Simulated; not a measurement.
# AlAs: relaxation of cell and atoms with PBEsol+D4

AlAs:

```xyz
2
Lattice="0.0000 2.6485 2.6485 2.6485 0.0000 2.6485 2.6485 2.6485 0.0000" Properties=species:S:1:pos:R:3 pbc="T T T"
As    0.0000    0.0000    0.0000
Al    2.6485    2.6485    2.6485
```

Measurements of this composition are mostly on another form, of space group No. 216.

- Program: an electronic-structure code
- Task: relaxation of cell and atoms
- Functional: PBEsol
- Dispersion: D4
- Potentials or basis: built-in PAW
- Cutoff: 420 eV (not typed: the program's choice for these potentials)
- k mesh: 9 × 9 × 9
- Occupations: fermi-dirac, width 0.05 eV
- Spin: no spin polarisation

```yaml
Relaxed_volume: 17.63 Å³/atom
Relaxed_cell: a = 3.681 Å, b = 3.681 Å, c = 3.681 Å, α = 60.00°, β = 60.00°, γ = 60.00°
Space_group_after_relaxing_to_0.05_Å: Fm-3m (No. 225)
Energy_gained_by_relaxing: 13.7 meV/atom
Ionic_steps: 5
Pressure_after_relaxing: 0.0 GPa
Band_gap_on_the_k_mesh: none (metal or under the smearing width)
```

Step by step:
```csv
step,energy change (eV),largest force (eV/Å),volume (Å³)
1,0.0000,0.0000,37.15
2,-0.0271,0.0000,34.98
3,-0.0277,0.0000,35.29
4,-0.0277,0.0000,35.26
5,-0.0274,0.0000,35.26
```

Final structure:
```cif
data_structure
_symmetry_space_group_name_H-M 'P 1'
_symmetry_Int_Tables_number 1
_cell_length_a 3.6808
_cell_length_b 3.6808
_cell_length_c 3.6808
_cell_angle_alpha 60.000
_cell_angle_beta 60.000
_cell_angle_gamma 60.000
_cell_volume 35.26
loop_
_atom_site_label
_atom_site_type_symbol
_atom_site_fract_x
_atom_site_fract_y
_atom_site_fract_z
_atom_site_occupancy
As1 As 0.00000 0.00000 0.00000 1
Al1 Al 0.50000 0.50000 0.50000 1
```

Levels at points of the mesh, in eV from the Fermi level:
```tsv
k point	band 6	band 7	band 8	band 9	band 10	band 11	band 12	band 13
(0.00, 0.00, 0.00)	-13.54	0.24	0.24	0.24	2.28	5.96	5.96	5.96
```

Run time: 4 s on 2 threads of Arm Neoverse V1, with other jobs on the host, peak memory 0.31 GiB.

Caveat: the plane-wave basis is chosen anew once the cell has moved, so the energies of steps on either side of that aren't comparable; pairwise dispersion overbinds metals, which lowers pressure and volume; the PAW data sets come from PBE, with cores solved anew for the run's functional, which leaves a small shift of forces and pressure.
